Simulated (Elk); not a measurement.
Runs of Elk 11.2.3 (patched build) on CuI (Marshite). Symmetry: F-43m, No. 216, cubic system. Conventional cell: a = 6.063 Å, b = 6.063 Å, c = 6.063 Å, α = 90.00°, β = 90.00°, γ = 90.00°. I (site symmetry -43m) is surrounded by 4 Cu at 2.63 Å. Cu (site symmetry -43m) is surrounded by 4 I at 2.63 Å. 

```tsv
task	level	potentials or basis	tasks	muffin-tin radii	gmaxvr	lmaxapw	epspot	rgkmax	gap on the mesh (eV)
single point	PBE	APW+lo	[0]	I 2.42, Cu 2.23 bohr	14	9	1e-06	8	(a)
single point	PBE	APW+lo converged	[0, 33, 43, 53]	I 2.42, Cu 2.23 bohr	20	10	1e-06	10	1.12
band structure	LDA	APW+lo	[0, 21]	Cu 2.23, I 2.41 bohr	14	9	1e-06	8	(b)
band structure	TB-mBJ	APW+lo	[0, 21]	Cu 2.23, I 2.41 bohr	14	9	-	8	2.27
band structure	PBEsol	APW+lo	[0, 21]	Cu 2.23, I 2.41 bohr	14	9	1e-06	8	1.00
```

Alike in all rows: no spin polarisation; cell as given; k mesh 8 × 8 × 8; smearing fermi-dirac 0.05 eV.

Estimate the missing entries.

(a) 1.11; (b) 0.94.

Caveats: spin-orbit coupling is left out, which moves the levels of the heavy elements; this is a model potential without an energy functional, so only levels have meaning (some runs).

A k mesh can miss the band edges, and the runs leave out spin-orbit coupling on I.

Not every run made on this cell is shown here.

Wall time of the runs with 2 atoms in the input: LDA band structure, 34 s on 2 threads; PBEsol band structure, 40 s on 2 threads; PBE single point (2 runs), 22 s to 2.4 min each on 4 threads; TB-mBJ band structure, 5 min on 2 threads. They ran on Arm Neoverse V1. The times give a sense of scale, and aren't a controlled comparison. The hosts were shared with other jobs, which can slow a run.
